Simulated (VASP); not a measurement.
# SiO2 (P3_121) in VASP: a series of runs

Aim: see how the results for SiO2 move with the level of theory and the settings. Levels: PBEsol, r2SCAN. Tasks: single point.

Program: VASP 6.6.1. These are calculated values, not measurements. Logs are shortened: lines on timing, memory, paths and dates and some standing lists are left out, and cuts for length are marked.

### 1 The crystal as given

It takes space group P3_121 (No. 152, trigonal). The conventional cell has a = 4.945 Å, b = 4.945 Å, c = 5.440 Å, α = 90.00°, β = 90.00°, γ = 120.00°. Around Si (site symmetry 2) lie 4 O at 1.62 Å. O (site symmetry 1) has 2 Si at 1.62 Å as nearest neighbours.

### 2 Single point, PBEsol

Contents of INCAR:

```
SYSTEM = SiO2
  PREC = Accurate
  ENCUT = 700
  EDIFF = 1E-7
  ISMEAR = 0
  SIGMA = 0.02
  LREAL = .False.
  LASPH = .True.
  NELM = 100
  ALGO = Normal
  ISIF = 2
  LWAVE = .False.
  LCHARG = .True.
  GGA = PS
  LELF = .True.
  LVHAR = .True.
```

Contents of KPOINTS:

```
Automatic mesh
0
Gamma
  6 6 4
  0 0 0
```

Contents of POSCAR:

```
SiO2
1.0
    4.9447900000      0.0000000000      0.0000000000
   -2.4724000000      4.2823200000      0.0000000000
    0.0000000000      0.0000000000      5.4395100000
Si O
3 6
Direct
    0.5307500000      0.0000000000      0.3333300000
    1.0000000000      0.5307500000      0.6666700000
    0.4692500000      0.4692500000      0.0000000000
    0.4125600000      0.1439300000      0.1177900000
    0.8560700000      0.2686300000      0.4511300000
    0.7313700000      0.5874400000      0.7844600000
    0.1439300000      0.4125600000      0.8822100000
    0.2686300000      0.8560700000      0.5488700000
    0.5874400000      0.7313700000      0.2155400000
```

Potentials or basis: VASP PAW PBE potentials, release 64 (Si, O).

Run with:

```
> cat potpaw_PBE.64/Si/POTCAR potpaw_PBE.64/O/POTCAR > POTCAR
> mpirun -np 1 vasp_std > vasp.out
```

OUTCAR:

```text
SYSTEM = SiO2
   PREC = Accurate
   ENCUT = 700
   EDIFF = 1E-7
   ISMEAR = 0
   LREAL = .False.
   LASPH = .True.
   NELM = 100
   ISIF = 2
   GGA = PS

 ion  position               nearest neighbor table
   1  0.531  0.000  0.333-   9 1.62   5 1.62   8 1.62   4 1.62   3 3.08   3 3.08   2 3.08   2 3.08

   2  0.000  0.531  0.667-   6 1.62   8 1.62   7 1.62   5 1.62   3 3.08   3 3.08   1 3.08   1 3.08

   3  0.469  0.469  0.000-   7 1.62   4 1.62   6 1.62   9 1.62   2 3.08   2 3.08   1 3.08   1 3.08

   4  0.413  0.144  0.118-   3 1.62   1 1.62
   5  0.856  0.269  0.451-   1 1.62   2 1.62
   6  0.731  0.587  0.784-   2 1.62   3 1.62
   7  0.144  0.413  0.882-   3 1.62   2 1.62
   8  0.269  0.856  0.549-   2 1.62   1 1.62
   9  0.587  0.731  0.216-   1 1.62   3 1.62

  LATTYP: Found a hexagonal cell.
 ALAT       =     4.9447900000
 C/A-ratio  =     1.1000487382

  Lattice vectors:

 A1 = (   4.9447900000,   0.0000000000,   0.0000000000)
 A2 = (  -2.4724000000,   4.2823200000,   0.0000000000)
 A3 = (   0.0000000000,   0.0000000000,   5.4395100000)

Analysis of symmetry for initial positions (statically):
=====================================================================
 Subroutine PRICEL returns:
 Original cell was already a primitive cell.

 Routine SETGRP: Setting up the symmetry group for a
 hexagonal supercell.

 Subroutine GETGRP returns: Found  2 space group operations
 (whereof  2 operations were pure point group operations)
 out of a pool of 24 trial point group operations.

The static configuration has the point symmetry C_2 .

Analysis of symmetry for dynamics (positions and initial velocities):
=====================================================================
 Subroutine PRICEL returns:
 Original cell was already a primitive cell.

 Routine SETGRP: Setting up the symmetry group for a
 hexagonal supercell.

 Subroutine GETGRP returns: Found  2 space group operations
 (whereof  2 operations were pure point group operations)
 out of a pool of 24 trial point group operations.

The dynamic configuration has the point symmetry C_2 .

 Subroutine INISYM returns: Found  2 space group operations
 (whereof  2 operations are pure point group operations),
 and found     1 'primitive' translations

----------------------------------------------------------------------------------------

                                     Primitive cell

  volume of cell :     115.1826

  direct lattice vectors                    reciprocal lattice vectors
     4.944790000  0.000000000  0.000000000     0.202233057  0.116759376  0.000000000
    -2.472400000  4.282320000  0.000000000     0.000000000  0.233518280  0.000000000
     0.000000000  0.000000000  5.439510000     0.000000000  0.000000000  0.183840089

  length of vectors
     4.944790000  4.944797907  5.439510000     0.233518653  0.233518280  0.183840089

  position of ions in fractional coordinates (direct lattice)
     0.530750000  0.000000000  0.333330000
     0.000000000  0.530750000  0.666670000
     0.469250000  0.469250000  0.000000000
     0.412560000  0.143930000  0.117790000
     0.856070000  0.268630000  0.451130000
     0.731370000  0.587440000  0.784460000
     0.143930000  0.412560000  0.882210000
     0.268630000  0.856070000  0.548870000
     0.587440000  0.731370000  0.215540000

  ion indices of the primitive-cell ions
   primitive index   ion index
                 1           1
                 2           2
                 3           3
                 4           4
                 5           5
                 6           6
                 7           7
                 8           8
                 9           9

----------------------------------------------------------------------------------------

 KPOINTS: Automatic mesh

Automatic generation of k-mesh.
 Grid dimensions read from file:
 generate k-points for:    6    6    4

 Generating k-lattice:

  Cartesian coordinates                     Fractional coordinates (reciprocal lattice)
     0.033705510  0.019459896  0.000000000     0.166666667  0.000000000  0.000000000
     0.000000000  0.038919713  0.000000000     0.000000000  0.166666667  0.000000000
     0.000000000  0.000000000  0.045960022     0.000000000  0.000000000  0.250000000

  Length of vectors
     0.038919776  0.038919713  0.045960022

  Shift w.r.t. Gamma in fractional coordinates (k-lattice)
     0.000000000  0.000000000  0.000000000

 Subroutine IBZKPT returns following result:
 ===========================================

 Found     47 irreducible k-points:

 Following reciprocal coordinates:
            Coordinates               Weight
  0.000000  0.000000  0.000000      1.000000
  0.166667 -0.000000  0.000000      4.000000
 -0.166667  0.166667  0.000000      2.000000
  0.333333 -0.000000  0.000000      4.000000
 -0.333333  0.333333  0.000000      2.000000
  0.500000  0.000000  0.000000      2.000000
[... 16 lines left out ...]
  0.500000  0.000000  0.250000      4.000000
  0.500000  0.500000  0.250000      2.000000
 [... further k-points ...]
   k-points           NKPTS =     47   k-points in BZ     NKDIM =     47   number of bands    NBANDS=     29
   number of dos      NEDOS =    301   number of ions     NIONS =      9
   total plane-waves  NPLWV = 110592
   dimension x,y,z NGX =    48 NGY =   48 NGZ =   48
   dimension x,y,z NGXF=    96 NGYF=   96 NGZF=   96
   ions per type =               3   6
   NGX,Y,Z   is equivalent  to a cutoff of  16.14, 16.14, 14.67 a.u.
   NGXF,Y,Z  is equivalent  to a cutoff of  32.28, 32.28, 29.34 a.u.
 SYSTEM =  SiO2
   PREC   = accura    normal or accurate (medium, high low for compatibility)
   ISTART =      0    job   : 0-new  1-cont  2-samecut
   ICHARG =      2    charge: 1-file 2-atom 10-const
   ISPIN  =      1    spin polarized calculation?
   LNONCOLLINEAR =      F non collinear calculations
   LSORBIT =      F    spin-orbit coupling
   LASPH  =      T    aspherical Exc in radial PAW
   ENCUT  =  700.0 eV  51.45 Ry    7.17 a.u.  10.67 10.67 11.73*2*pi/ulx,y,z
   NELM   =    100;   NELMIN=  2; NELMDL= -5     # of ELM steps
   EDIFF  = 0.1E-06   stopping-criterion for ELM
   LREAL  =      F    real-space projection
   EDIFFG = 0.1E-05   stopping-criterion for IOM
   NSW    =      0    number of steps for IOM
   IBRION =     -1    ionic relax: 0-MD 1-quasi-New 2-CG
   NFREE  =      0    steps in history (QN), initial steepest desc. (CG)
   ISIF   =      2    stress and relaxation
   ISYM   =      2    0-nonsym 1-usesym 2-fastsym
   POTIM  = 0.5000    time-step for ionic-motion
   TEBEG  =    0.0;   TEEND  =   0.0 temperature during run
   PSTRESS=    0.0 pullay stress
   NELECT =      48.0000    total number of electrons
   NUPDOWN=      -1.0000    fix difference up-down
   EMIN   =  10.00;   EMAX   =-10.00  energy-range for DOS
   EFERMI =   0.00;   METHOD = LEGACY
   ISMEAR =     0;   SIGMA  =   0.02  broadening in eV -4-tet -1-fermi 0-gaus
   EFERMI_NEDOS =   21; number of points for ismear=-14 and -15
   IALGO  =     38    algorithm
   IMIX   =      4    mixing-type and parameters
     AMIX     =   0.40;   BMIX     =  1.00
     AMIX_MAG =   1.60;   BMIX_MAG =  1.00
  volume/ion in A,a.u.               =      12.80        86.37
  Fermi-wavevector in a.u.,A,eV,Ry     =   1.222812  2.310779 20.344369  1.495269
  Thomas-Fermi vector in A             =   2.357945
   LORBIT       =      0    0 simple, 1 ext, 2 COOP (PROOUT), +10 PAW based schemes
   GGA     = PS    functional components
   LHFCALC =     F    Hartree Fock is set to
   AEXX    =    0.0000 exact exchange contribution
   IVDW    =     0    specifies the selected vdW correction
   LEPSILON=     F    determine dielectric tensor
   LRPA    =     F    only Hartree local field effects (RPA)
 non-spin polarized calculation
 Gauss-broadening in eV      SIGMA  =   0.02
  energy-cutoff  :      700.00
  volume of cell :      115.18
 maximum number of plane-waves:      4877
 NGX is ok and might be reduce to    48
   NGX = 21   NGY = 21   NGZ = 23

 number of electron      48.0000002 magnetization

 Free energy of the ion-electron system (eV)
  ---------------------------------------------------
  ext. energy  EPLUGINS =         0.00000000
  ---------------------------------------------------
  free energy    TOTEN  =       -74.05344818 eV

  energy without entropy =      -74.05344818  energy(sigma->0) =      -74.05344818

 E-fermi :   0.9578     XC(G=0):  -9.3537

 val. band max:        0.8739595636   @ k =   0.3333   0.3333   0.0000
 cond. band min:       6.5932395483   @ k =   0.0000   0.0000   0.0000
 fundamental gap:      5.7192799847
 Fermi energy:         0.9577967194

 k-point     1 :       0.0000    0.0000    0.0000
  band No.  band energies     occupation
      1     -18.3893      2.00000
      2     -16.8786      2.00000
      3     -16.8785      2.00000
      4     -16.2365      2.00000
      5     -16.2147      2.00000
      6     -16.2146      2.00000
[... 21 lines left out ...]
     28      10.3841      0.00000
     29      10.3841      0.00000

 k-point     2 :       0.1667   -0.0000    0.0000
  band No.  band energies     occupation
      1     -18.3086      2.00000
      2     -16.9696      2.00000
      3     -16.8676      2.00000
      4     -16.2650      2.00000
      5     -16.2305      2.00000
      6     -16.2142      2.00000
[... 21 lines left out ...]
     28      10.4056      0.00000
     29      10.5260      0.00000

 k-point     3 :      -0.1667    0.1667    0.0000
  band No.  band energies     occupation
      1     -18.3086      2.00000
      2     -16.9696      2.00000
      3     -16.8677      2.00000
      4     -16.2650      2.00000
      5     -16.2304      2.00000
      6     -16.2142      2.00000
[... 638 lines left out ...]
      5     -16.2700      2.00000
      6     -16.2349      2.00000
[... 21 lines left out ...]
     28      10.6120      0.00000
     29      11.0583      0.00000

 k-point    24 :       0.5000    0.5000    0.2500
  band No.  band energies     occupation
      1     -17.8723      2.00000
      2     -17.4182      2.00000
      3     -16.8928      2.00000
      4     -16.3067      2.00000
      5     -16.2700      2.00000
      6     -16.2347      2.00000
[... 21 lines left out ...]
     28      10.6121      0.00000
     29      11.0548      0.00000

 [... further k-points ...]

------------------------ aborting loop because EDIFF is reached ----------------------------------------

  FORCE on cell =-STRESS in cart. coord.  units (eV):
  Direction    XX          YY          ZZ          XY          YZ          ZX
  --------------------------------------------------------------------------------------
  -------------------------------------------------------------------------------------
  Total        0.0039581      0.0031234      0.0182916     -0.0007229      0.0001123     -0.0001945
  in kB        0.0550566      0.0434464      0.2544343     -0.0100549      0.0015622     -0.0027055
  external PRESSURE =       0.1176457 kB  Pullay stress =       0.0000000 kB

 VOLUME and BASIS-vectors are now :
 -----------------------------------------------------------------------------
  energy-cutoff  :      700.00
  volume of cell :      115.18
      direct lattice vectors                 reciprocal lattice vectors
     4.944790000  0.000000000  0.000000000     0.202233057  0.116759376  0.000000000
    -2.472400000  4.282320000  0.000000000     0.000000000  0.233518280  0.000000000
     0.000000000  0.000000000  5.439510000     0.000000000  0.000000000  0.183840089

 POSITION                                       TOTAL-FORCE (eV/Angst)
 -----------------------------------------------------------------------------------
      2.62445      0.00000      1.81315        -0.001711      0.000340      0.000535
     -1.31223      2.27284      3.62636         0.001149     -0.001312     -0.000535
      1.16017      2.00948      0.00000         0.001032      0.001787      0.000000
      1.68417      0.61635      0.64072        -0.000903      0.004822      0.002859
      3.56893      1.15036      2.45393        -0.004008     -0.003741      0.002419
      2.16408      2.51561      4.26708         0.004694     -0.001499      0.002835
     -0.30831      1.76671      4.79879         0.004628      0.001629     -0.002859
     -0.78823      3.66597      2.98558        -0.001236     -0.005342     -0.002419
      1.09653      3.13196      1.17243        -0.003646      0.003316     -0.002835
 -----------------------------------------------------------------------------------
    total drift:                               -0.000333      0.000194      0.000000

  FREE ENERGIE OF THE ION-ELECTRON SYSTEM (eV)
  ---------------------------------------------------
  free  energy   TOTEN  =       -74.0534481780 eV

  energy  without entropy=      -74.0534481780  energy(sigma->0) =      -74.05344818
```

It took 3.2 min on 1 thread of AMD EPYC 9R14 (Zen 4), shared host; peak memory 0.38 GiB.

What came out:

- Free energy: -74.0534 eV
- Pressure: 0.0 GPa
- Largest force: 0.006 eV/Å
- Band gap on the k mesh: 5.72 eV, indirect (least direct gap 6.03 eV)

Forces in eV/Å, atoms in the order of the input:
```
Si  -0.002  0.000  0.001
Si   0.001 -0.001 -0.001
Si   0.001  0.002  0.000
O   -0.001  0.005  0.003
O   -0.004 -0.004  0.002
O    0.005 -0.001  0.003
O    0.005  0.002 -0.003
O   -0.001 -0.005 -0.002
O   -0.004  0.003 -0.003
```

Caveat: the PAW data sets were made with another functional, which shifts forces and pressure a little; the cell was measured hot, at 923 K.

### 3 Single point, PBEsol

INCAR, as its differences from that of step 2:

```diff
@@ -2,3 +2,3 @@
   PREC = Accurate
-  ENCUT = 700
+  ENCUT = 520
   EDIFF = 1E-7
```

Contents of KPOINTS:

```
Automatic mesh
0
Gamma
  9 9 6
  0 0 0
```

POSCAR is that of step 2.

Potentials or basis: VASP PAW PBE potentials, release 64 (Si, O).

Run with:

```
> cat potpaw_PBE.64/Si/POTCAR potpaw_PBE.64/O/POTCAR > POTCAR
> mpirun -np 1 vasp_std > vasp.out
```

Wall time 5.3 min (1 thread of AMD EPYC 9R14 (Zen 4), shared host); peak memory 0.44 GiB.

It converged, with:

| Quantity | Value |
| --- | --- |
| Free energy | -74.0082 eV |
| Pressure | 0.3 GPa |
| Largest force | 0.006 eV/Å |
| Band gap on the k mesh | 5.72 eV, indirect (least direct gap 6.03 eV) |

Forces on the atoms (eV/Å):
```
Si  -0.002  0.000  0.001
Si   0.001 -0.002 -0.001
Si   0.001  0.002  0.000
O   -0.005 -0.002 -0.002
O    0.004 -0.004 -0.002
O    0.001  0.005 -0.002
O    0.001 -0.005  0.002
O   -0.005  0.002  0.002
O    0.004  0.003  0.002
```

Levels at points of the mesh, in eV from the valence-band top:
```tsv
k point	band 21	band 22	band 23	band 24	band 25	band 26	band 27	band 28
(0.00, 0.00, 0.00)	-1.00	-0.71	-0.31	-0.31	5.72	9.03	9.03	9.51
(0.00, 0.00, 0.50)	-1.21	-0.23	-0.23	-0.09	7.67	7.67	8.80	9.45
```

Caveat: the PAW data sets were made with another functional, which shifts forces and pressure a little; an odd mesh through Γ misses points on the zone boundary, where band edges often lie; the cell was measured hot, at 923 K.

(Part 1 of 2 ends here.)
